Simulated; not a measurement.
Input and command of a plane-wave DFT calculation:

```yaml
crystal:
  lattice:
    - [3.8440669338, -6.6581192371, -6.3046430411]
    - [-7.6881338677, 1.0e-10, -6.3046430411]
    - [3.8440669339, 6.6581192371, -6.3046430411]
  atoms:
    - { symbol: Cr, position: [0.6665777755, 0.8332444421, 0.4999111088], spin: 3.0 }
    - { symbol: Zn, position: [0.3332444421, 0.4999111088, 0.1665777755] }
    - { symbol: Zn, position: [0.9999111088, 0.6665777755, 0.3332444421] }
    - { symbol: Zn, position: [0.4999111088, 0.1665777755, 0.3332444421] }
    - { symbol: Zn, position: [0.4999111088, 0.6665777755, 0.8332444421] }
    - { symbol: Zn, position: [0.1665777755, 0.3332444421, 0.4999111088] }
    - { symbol: Zn, position: [0.8332444421, 0.9999111088, 0.1665777755] }
    - { symbol: Zn, position: [0.1665777755, 0.8332444421, 0.9999111088] }
    - { symbol: Zn, position: [0.8332444421, 0.4999111088, 0.6665777755] }
    - { symbol: Zn, position: [0.6665777755, 0.3332444421, 0.9999111088] }
    - { symbol: Zn, position: [0.3332444421, 0.9999111088, 0.6665777755] }
    - { symbol: Zn, position: [0.9999111088, 0.1665777755, 0.8332444421] }
    - { symbol: Zn, position: [0.6665777755, 0.4999111088, 0.3332444421] }
    - { symbol: Zn, position: [0.3332444421, 0.1665777755, 0.9999111088] }
    - { symbol: Zn, position: [0.9999111088, 0.3332444421, 0.1665777755] }
    - { symbol: Zn, position: [0.4999111088, 0.8332444421, 0.1665777755] }
    - { symbol: Zn, position: [0.4999111088, 0.3332444421, 0.6665777755] }
    - { symbol: Zn, position: [0.1665777755, 0.9999111088, 0.3332444421] }
    - { symbol: Zn, position: [0.8332444421, 0.6665777755, 0.9999111088] }
    - { symbol: Zn, position: [0.1665777755, 0.4999111088, 0.8332444421] }
    - { symbol: Zn, position: [0.8332444421, 0.1665777755, 0.4999111088] }
    - { symbol: Zn, position: [0.6665777755, 0.9999111088, 0.8332444421] }
    - { symbol: Zn, position: [0.3332444421, 0.6665777755, 0.4999111088] }
    - { symbol: Zn, position: [0.9999111088, 0.8332444421, 0.6665777755] }
    - { symbol: S, position: [0.5417555579, 0.7084222245, 0.3750888912] }
    - { symbol: S, position: [0.2084222245, 0.3750888912, 0.0417555579] }
    - { symbol: S, position: [0.8750888912, 0.5417555579, 0.2084222245] }
    - { symbol: S, position: [0.3750888912, 0.0417555579, 0.2084222245] }
    - { symbol: S, position: [0.3750888912, 0.5417555579, 0.7084222245] }
    - { symbol: S, position: [0.0417555579, 0.2084222245, 0.3750888912] }
    - { symbol: S, position: [0.7084222245, 0.8750888912, 0.0417555579] }
    - { symbol: S, position: [0.0417555579, 0.7084222245, 0.8750888912] }
    - { symbol: S, position: [0.7084222245, 0.3750888912, 0.5417555579] }
    - { symbol: S, position: [0.5417555579, 0.2084222245, 0.8750888912] }
    - { symbol: S, position: [0.2084222245, 0.8750888912, 0.5417555579] }
    - { symbol: S, position: [0.8750888912, 0.0417555579, 0.7084222245] }
    - { symbol: S, position: [0.5417555579, 0.3750888912, 0.2084222245] }
    - { symbol: S, position: [0.2084222245, 0.0417555579, 0.8750888912] }
    - { symbol: S, position: [0.8750888912, 0.2084222245, 0.0417555579] }
    - { symbol: S, position: [0.3750888912, 0.7084222245, 0.0417555579] }
    - { symbol: S, position: [0.3750888912, 0.2084222245, 0.5417555579] }
    - { symbol: S, position: [0.0417555579, 0.8750888912, 0.2084222245] }
    - { symbol: S, position: [0.7084222245, 0.5417555579, 0.8750888912] }
    - { symbol: S, position: [0.0417555579, 0.3750888912, 0.7084222245] }
    - { symbol: S, position: [0.7084222245, 0.0417555579, 0.3750888912] }
    - { symbol: S, position: [0.5417555579, 0.8750888912, 0.7084222245] }
    - { symbol: S, position: [0.2084222245, 0.5417555579, 0.3750888912] }
    - { symbol: S, position: [0.8750888912, 0.7084222245, 0.5417555579] }
  host:
    lattice:
      - [3.8440669338, 0.0, 0.0]
      - [-1.9220334669, 3.3290596186, 0.0]
      - [0.0, 0.0, 6.3046430411]
    atoms:
      - { symbol: Zn, position: [0.3333333333, 0.6666666667, 0.0002666736] }
      - { symbol: Zn, position: [0.6666666667, 0.3333333333, 0.5002666736] }
      - { symbol: S, position: [0.3333333333, 0.6666666667, 0.3747333264] }
      - { symbol: S, position: [0.6666666667, 0.3333333333, 0.8747333264] }
basis:
  ecutwfc: 420
  xc_grid: 2
kpoints:
  mp_grid: { grid: [2, 2, 2], shift: [0.5, 0.5, 0.5] }
hamiltonian:
  xc: pbe
scf:
  occupations: { method: gaussian, width: 0.01 }
output:
  forces: true
  stress: false
  eigenvalues: true
  populations: true
  charged_corrections:
    defect_position: [0.66657778, 0.83324444, 0.49991111]
    epsilon: [[9.0014, 0.0, 0.0], [0.0, 9.0014, 0.0], [0.0, 0.0, 9.607]]
  write_density: true
  write_potential: true
  elf: true
  volumetric_format: npy
magnetization:
  spin_polarized: true
relax:
  adjacent_minimum: "off"
  f_tol: 0.025
  max_steps: 45
```

```bash
dft run input.yaml --threads 4 --pin off --max-ram 6144MiB --backend cpu --events-out ev --progress --plain --runs-dir out
```

Processor: Arm Neoverse V1, 4 threads, on a host shared with other jobs.

Q: How long does it run, and how much memory does it take?

A: About 7.9 min on 4 threads of Arm Neoverse V1, on a shared host, peak memory 4.5 GiB. It solves 267 bands at 2 k points (the mesh reduced by the symmetry that the task leaves, which can be less than the crystal's) with about 18939 plane waves, in 31 SCF iterations over 4 ionic steps.
